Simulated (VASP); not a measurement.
A run of VASP 6.6.1 is set up as follows.

INCAR

```
  PREC = Accurate
  ENCUT = 600
  EDIFF = 1E-7
  ISMEAR = -1
  SIGMA = 0.05
  LREAL = F
  LASPH = T
  NELM = 80
  ALGO = Normal
  ISIF = 3
  LWAVE = F
  LCHARG = F
  GGA = RE
  IBRION = 2
  NSW = 60
  EDIFFG = -0.01
```

KPOINTS

```
Automatic mesh
0
Gamma
  7 7 7
```

Contents of POSCAR:

```
In2Au
1.0
    0.0000000000      3.2510000000      3.2510000000
    3.2510000000      0.0000000000      3.2510000000
    3.2510000000      3.2510000000      0.0000000000
Au In
1 2
Direct
    0.0000000000      0.0000000000      0.0000000000
    0.7500000000      0.7500000000      0.7500000000
    0.2500000000      0.2500000000      0.2500000000
```

Potentials or basis: VASP PAW PBE potentials, release 64 (Au, In_d).

Launch:

```bash
$ cat potpaw_PBE.64/Au/POTCAR potpaw_PBE.64/In_d/POTCAR > POTCAR
$ mpirun -np 1 vasp_std > vasp.out
```

**Question.** What does it give for the relaxed volume?

**Answer.** 25.85 Å³/atom.

**Question.** What does it give for the band gap on the k mesh?

**Answer.** None (metal or under the smearing width).

**Question.** Estimate the space group after relaxing (to 0.05 Å).

**Answer.** Fm-3m (No. 225).

Step by step:
```tsv
step	energy change (eV)	largest force (eV/Å)	pressure (GPa)	volume (Å³)
1	0.0000	0.0000	7.71	68.72
2	-0.1791	0.0000	-1.55	80.27
3	-0.1930	0.0000	-0.01	77.55
```

Caveat: the PAW data sets were made with another functional, which shifts forces and pressure a little; the volume moved by +13 % from the deposited cell, more than functionals usually miss. revPBE gives volumes clearly too large for solids.

Timing: the revPBE cell relaxation behind this (3 atoms in its input) took 2.3 min (wall time) on one MPI rank of Intel Xeon Platinum 8488C (Sapphire Rapids). The host was shared with other jobs.
